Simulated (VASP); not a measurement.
# AlCu3 (Fm-3m) in VASP: a series of runs

The runs below take AlCu3 through single point, with PBE.

Everything below comes from runs of VASP 6.6.1. Logs are shortened: lines on timing, memory, paths and dates and some standing lists are left out, and cuts for length are marked.

## (1) Starting point

The structure is cubic, space group Fm-3m (No. 225). Conventional cell: a = 5.776 Å, b = 5.776 Å, c = 5.776 Å, α = 90.00°, β = 90.00°, γ = 90.00°. Cu (site symmetry -43m) is surrounded by 4 Al at 2.50 Å and 4 Cu at 2.50 Å. Around Cu (site symmetry m-3m) lie 8 Cu at 2.50 Å. Al (site symmetry m-3m) has 8 Cu at 2.50 Å as nearest neighbours.

The cell comes from a database or a generator and needn't be the stable form of this composition.

## (2) Single point, PBE

Contents of INCAR:

```
  PREC = Accurate
  ENCUT = 550
  EDIFF = 1E-6
  ISMEAR = 0
  SIGMA = 0.1
  LREAL = F
  LASPH = T
  NELM = 100
  ALGO = Normal
  ISIF = 2
  LWAVE = F
  LCHARG = F
  GGA = PE
  NBANDS = 26
  ADDGRID = F
```

Contents of KPOINTS:

```
Automatic mesh
0
Gamma
  7 7 7
```

Contents of POSCAR:

```
AlCu3
1.0
    0.0000000000      2.8880109880      2.8880109880
    2.8880109880      0.0000000000      2.8880109880
    2.8880109880      2.8880109880      0.0000000000
Cu Al
3 1
Direct
    0.7500000000      0.7500000000      0.7500000000
    0.2500000000      0.2500000000      0.2500000000
    0.5000000000      0.5000000000      0.5000000000
    0.0000000000      0.0000000000      0.0000000000
```

Potentials or basis: VASP PAW PBE potentials, release 64 (Cu, Al).

Started as:

```bash
$ cat potpaw_PBE.64/Cu/POTCAR potpaw_PBE.64/Al/POTCAR > POTCAR
$ mpirun -np 1 vasp_std > vasp.out
```

OUTCAR:

```text
PREC = Accurate
   ENCUT = 550
   EDIFF = 1E-6
   ISMEAR = 0
   LREAL = F
   LASPH = T
   NELM = 100
   ISIF = 2
   GGA = PE

 Found     20 irreducible k-points:

 Following reciprocal coordinates:
            Coordinates               Weight
  0.000000  0.000000  0.000000      1.000000
  0.142857  0.000000  0.000000      8.000000
  0.285714  0.000000  0.000000      8.000000
  0.428571  0.000000  0.000000      8.000000
  0.142857  0.142857  0.000000      6.000000
  0.285714  0.142857  0.000000     24.000000
   k-points           NKPTS =     20   k-points in BZ     NKDIM =     20   number of bands    NBANDS=     26
   number of dos      NEDOS =    301   number of ions     NIONS =      4
   total plane-waves  NPLWV =  32768
   dimension x,y,z NGX =    32 NGY =   32 NGZ =   32
   dimension x,y,z NGXF=    64 NGYF=   64 NGZF=   64
   ions per type =               3   1
   NGX,Y,Z   is equivalent  to a cutoff of  13.03, 13.03, 13.03 a.u.
   NGXF,Y,Z  is equivalent  to a cutoff of  26.05, 26.05, 26.05 a.u.
 SYSTEM =  unknown system
   PREC   = accura    normal or accurate (medium, high low for compatibility)
   ISTART =      0    job   : 0-new  1-cont  2-samecut
   ICHARG =      2    charge: 1-file 2-atom 10-const
   ISPIN  =      1    spin polarized calculation?
   LNONCOLLINEAR =      F non collinear calculations
   LSORBIT =      F    spin-orbit coupling
   LASPH  =      T    aspherical Exc in radial PAW
   ENCUT  =  550.0 eV  40.42 Ry    6.36 a.u.   7.81  7.81  7.81*2*pi/ulx,y,z
   NELM   =    100;   NELMIN=  2; NELMDL= -5     # of ELM steps
   EDIFF  = 0.1E-05   stopping-criterion for ELM
   LREAL  =      F    real-space projection
   EDIFFG = 0.1E-04   stopping-criterion for IOM
   NSW    =      0    number of steps for IOM
   IBRION =     -1    ionic relax: 0-MD 1-quasi-New 2-CG
   NFREE  =      0    steps in history (QN), initial steepest desc. (CG)
   ISIF   =      2    stress and relaxation
   ISYM   =      2    0-nonsym 1-usesym 2-fastsym
   POTIM  = 0.5000    time-step for ionic-motion
   TEBEG  =    0.0;   TEEND  =   0.0 temperature during run
   PSTRESS=    0.0 pullay stress
   NELECT =      36.0000    total number of electrons
   NUPDOWN=      -1.0000    fix difference up-down
   EMIN   =  10.00;   EMAX   =-10.00  energy-range for DOS
   EFERMI =   0.00;   METHOD = LEGACY
   ISMEAR =     0;   SIGMA  =   0.10  broadening in eV -4-tet -1-fermi 0-gaus
   EFERMI_NEDOS =   21; number of points for ismear=-14 and -15
   IALGO  =     38    algorithm
   IMIX   =      4    mixing-type and parameters
     AMIX     =   0.40;   BMIX     =  1.00
     AMIX_MAG =   1.60;   BMIX_MAG =  1.00
  volume/ion in A,a.u.               =      12.04        81.28
  Fermi-wavevector in a.u.,A,eV,Ry     =   1.485594  2.807366 30.027919  2.206990
  Thomas-Fermi vector in A             =   2.598986
   LORBIT       =      0    0 simple, 1 ext, 2 COOP (PROOUT), +10 PAW based schemes
   GGA     = PE    functional components
   LHFCALC =     F    Hartree Fock is set to
   AEXX    =    0.0000 exact exchange contribution
   IVDW    =     0    specifies the selected vdW correction
   LEPSILON=     F    determine dielectric tensor
   LRPA    =     F    only Hartree local field effects (RPA)
 non-spin polarized calculation
 Gauss-broadening in eV      SIGMA  =   0.10
  energy-cutoff  :      550.00
  volume of cell :       48.18
 maximum number of plane-waves:      1420
   NGX = 15   NGY = 15   NGZ = 15

 number of electron      36.0000008 magnetization

 Free energy of the ion-electron system (eV)
  ---------------------------------------------------
  ext. energy  EPLUGINS =         0.00000000
  ---------------------------------------------------
  free energy    TOTEN  =       -15.58728525 eV

  energy without entropy =      -15.58469731  energy(sigma->0) =      -15.58599128

 E-fermi :   8.7983     XC(G=0): -12.3261

 val. band max:        8.5695661386   @ k =   0.2857   0.2857   0.0000
 cond. band min:       8.8683643133   @ k =  -0.2857   0.1429   0.0000
 fundamental gap:      0.2987981747
 Fermi energy:         8.7982830328

 k-point     1 :       0.0000    0.0000    0.0000
  band No.  band energies     occupation
      1      -1.9209      2.00000
      2       3.9696      2.00000
      3       3.9696      2.00000
      4       4.0554      2.00000
      5       4.0554      2.00000
      6       4.0554      2.00000
[... 18 lines left out ...]
     25      15.5507      0.00000
     26      15.5507      0.00000

 k-point     2 :       0.1429    0.0000    0.0000
  band No.  band energies     occupation
      1      -1.6386      2.00000
      2       3.9301      2.00000
      3       3.9301      2.00000
      4       3.9422      2.00000
      5       4.2145      2.00000
      6       4.2145      2.00000
[... 18 lines left out ...]
     25      15.0546      0.00000
     26      15.6451      0.00000

 k-point     3 :       0.2857    0.0000    0.0000
  band No.  band energies     occupation
      1      -0.8115      2.00000
      2       3.4656      2.00000
      3       3.9836      2.00000
      4       3.9836      2.00000
      5       4.4489      2.00000
      6       4.4489      2.00000
[... 18 lines left out ...]
     25      16.3295      0.00000
     26      17.3206      0.00000

 k-point     4 :       0.4286    0.0000    0.0000
  band No.  band energies     occupation
      1       0.4776      2.00000
      2       2.1473      2.00000
      3       4.0846      2.00000
      4       4.0846      2.00000
      5       4.5420      2.00000
      6       4.5867      2.00000
[... 18 lines left out ...]
     25      18.4414      0.00000
     26      19.7968      0.00000

 k-point     5 :       0.1429    0.1429    0.0000
  band No.  band energies     occupation
      1      -1.5451      2.00000
      2       3.6916      2.00000
      3       4.0758      2.00000
      4       4.1660      2.00000
      5       4.1660      2.00000
      6       4.1769      2.00000
[... 18 lines left out ...]
     25      16.7557      0.00000
     26      16.7558      0.00000

 k-point     6 :       0.2857    0.1429    0.0000
  band No.  band energies     occupation
      1      -0.9017      2.00000
      2       3.4657      2.00000
      3       4.0823      2.00000
      4       4.1416      2.00000
      5       4.3672      2.00000
      6       4.4111      2.00000
[... 18 lines left out ...]
     25      17.5968      0.00000
     26      17.9978      0.00000

 [... further k-points ...]
[... 5 lines left out ...]
  --------------------------------------------------------------------------------------
  -------------------------------------------------------------------------------------
  Total        1.8349429      1.8349429      1.8349429     -0.0000000      0.0000000      0.0000000
  in kB       61.0248349     61.0248349     61.0248349     -0.0000000      0.0000000      0.0000000
  external PRESSURE =      61.0248349 kB  Pullay stress =       0.0000000 kB

 VOLUME and BASIS-vectors are now :
 -----------------------------------------------------------------------------
  energy-cutoff  :      550.00
  volume of cell :       48.18
      direct lattice vectors                 reciprocal lattice vectors
     0.000000000  2.888010988  2.888010988    -0.173129535  0.173129535  0.173129535
     2.888010988  0.000000000  2.888010988     0.173129535 -0.173129535  0.173129535
     2.888010988  2.888010988  0.000000000     0.173129535  0.173129535 -0.173129535

 POSITION                                       TOTAL-FORCE (eV/Angst)
 -----------------------------------------------------------------------------------
      4.33202      4.33202      4.33202         0.000000      0.000000      0.000000
      1.44401      1.44401      1.44401        -0.000000     -0.000000     -0.000000
      2.88801      2.88801      2.88801         0.000000     -0.000000     -0.000000
      0.00000      0.00000      0.00000         0.000000     -0.000000     -0.000000
 -----------------------------------------------------------------------------------
    total drift:                               -0.000000     -0.000000      0.000000

  FREE ENERGIE OF THE ION-ELECTRON SYSTEM (eV)
  ---------------------------------------------------
  free  energy   TOTEN  =       -15.5872852524 eV

  energy  without entropy=      -15.5846973128  energy(sigma->0) =      -15.58599128
```

Run time: 23 s. Hardware: 1 thread of Intel Xeon Platinum 8259CL at 2.50GHz (Skylake/Cascade Lake), shared host; peak memory 0.17 GiB.

These settings aren't checked as converged: the numbers below hold their error.

Results:

```yaml
Free_energy: -15.5873 eV
Pressure: 6.1 GPa
Band_gap_on_the_k_mesh: none (metal or under the smearing width)
```

## (3) Single point, PBE

INCAR is that of step 2.

KPOINTS is that of step 2.

Contents of POSCAR:

```
AlCu3
1.0
    0.0000000000      2.8880109880      2.8880109880
    2.8880109880      0.0000000000      2.8880109880
    2.8880109880      2.8880109880      0.0000000000
Cu Al
3 1
Direct
    0.7356810000      0.7300070000      0.7614400000
    0.2731870000      0.2520390000      0.2306780000
    0.5098200000      0.5036970000      0.4975940000
   -0.0032560000      0.0106290000     -0.0174080000
```

Potentials or basis: VASP PAW PBE potentials, release 64 (Cu, Al).

Started as:

```bash
$ cat potpaw_PBE.64/Cu/POTCAR potpaw_PBE.64/Al/POTCAR > POTCAR
$ mpirun -np 1 vasp_std > vasp.out
```

Wall time 2.6 min (1 thread of Intel Xeon Platinum 8259CL at 2.50GHz (Skylake/Cascade Lake), shared host); peak memory 0.32 GiB.

These settings aren't checked as converged: the numbers below hold their error.

What came out:

| Item | Value |
| --- | --- |
| Free energy | -15.4930 eV |
| Pressure | 7.1 GPa |
| Largest force | 0.955 eV/Å |
| Band gap on the k mesh | none (metal or under the smearing width) |
